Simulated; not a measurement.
One geometry of Ta₂CS₂, one setting changed: spin–orbit coupling

Method: DFT PBE, plane waves, PAW. The atoms stay where they are, in a cell that isn't relaxed at these levels; pressure is positive in compression. “Off” is scalar-relativistic.

```
CELL_PARAMETERS angstrom
3.28676 0.00000 0.00000
-1.64338 2.84642 0.00000
0.00000 0.00000 8.82369
ATOMIC_POSITIONS crystal
Ta 0.66667 0.33333 0.86583
Ta 0.33333 0.66667 0.13417
C 0.00000 0.00000 0.00000
S 0.33333 0.66667 0.68412
S 0.66667 0.33333 0.31588
```

| Quantity | Value |
| --- | --- |
| plane-wave cutoff | 420 eV |
| Γ-centred k-mesh | 12×12×4 |
| occupation rule | Gaussian smearing, 0.1 eV |

```csv
spin–orbit coupling,gap on mesh (eV),P (GPa),largest force (eV/Å)
off,metal,1.5,0.233
on,metal,1.4,0.228
```

Wall-clock times with 5 atoms in the input: PBE single point, 6.1 s; PBE single point with spin-orbit coupling, 48 s. They ran on one thread (processor not recorded). Each time covers all that its run computed. The program was a development build.
